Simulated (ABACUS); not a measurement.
Input of an ABACUS 3.10.1 run:

INPUT

```
INPUT_PARAMETERS
suffix              GaAgS2
calculation         scf
basis_type          lcao
pseudo_dir          ./
orbital_dir         ./
symmetry            1
dft_functional      pbe
ecutwfc             100
pseudo_rcut         10
nspin               1
nbands              53
ks_solver           genelpa
smearing_method     fd
smearing_sigma      0.00367493
scf_thr             1e-07
scf_nmax            100
mixing_type         broyden
mixing_beta         0.7
cal_force           1
cal_stress          1
out_mul             1
out_chg             1
out_pot             2
out_elf             1
```

The input STRU:

```
ATOMIC_SPECIES
Ag 107.8682 Ag.upf
Ga 69.7230 Ga.upf
S 32.0600 S.upf

NUMERICAL_ORBITAL
Ag_confined-atom_7au_4s3p3d1f.orb
Ga_confined-atom_8au_3s3p3d1f.orb
S_confined-atom_7au_3s3p2d1f.orb

LATTICE_CONSTANT
1.8897261246

LATTICE_VECTORS
4.0664465683 -4.0671056232 0.0000000000
4.0664465683 4.0671056232 0.0000000000
-4.0592258432 0.0000000000 5.1972312823

ATOMIC_POSITIONS
Direct

Ag
0.0
2
0.1181659700 0.8722514400 0.5060386900 1 1 1
0.8722514400 0.1181659700 0.0060386900 1 1 1

Ga
0.0
2
0.6187343100 0.3692767100 0.5062666500 1 1 1
0.3692767100 0.6187343100 0.0062666500 1 1 1

S
0.0
4
0.7039799700 0.9945745200 0.2548551900 1 1 1
0.4960802500 0.2829368300 0.7578384600 1 1 1
0.9945745200 0.7039799700 0.7548551900 1 1 1
0.2829368300 0.4960802500 0.2578384600 1 1 1
```

Contents of KPT:

```
K_POINTS
0
Gamma
5 5 5 0 0 0
```

Potentials or basis: PseudoDojo NC SR 0.4.1 PBE standard, TZDP LCAO (the cutoffs set its grid).

Launch:

```console
$ OMP_NUM_THREADS=1 mpirun -np 4 abacus > log
```

(1) Predict the band gap on the k mesh.

(2) Predict the pressure.

(3) What does it give for the Mulliken charges?

(4) Predict the largest force.

Results:

(1) 1.14 eV, direct.

(2) 2.6 GPa.

(3) Ag +0.15; Ga -0.11; S -0.02, -0.03 e.

(4) 0.243 eV/Å.

Caveat: the atomic orbitals were generated for these runs and aren't a published set; the basis of atomic orbitals isn't converged, which shifts pressures, moduli and gaps.

Cost: the PBE single point behind this (8 atoms in its input) took 44 s (wall time) on 4 MPI ranks of Intel Xeon Platinum 8488C (Sapphire Rapids). The host was shared, so the time is rough.
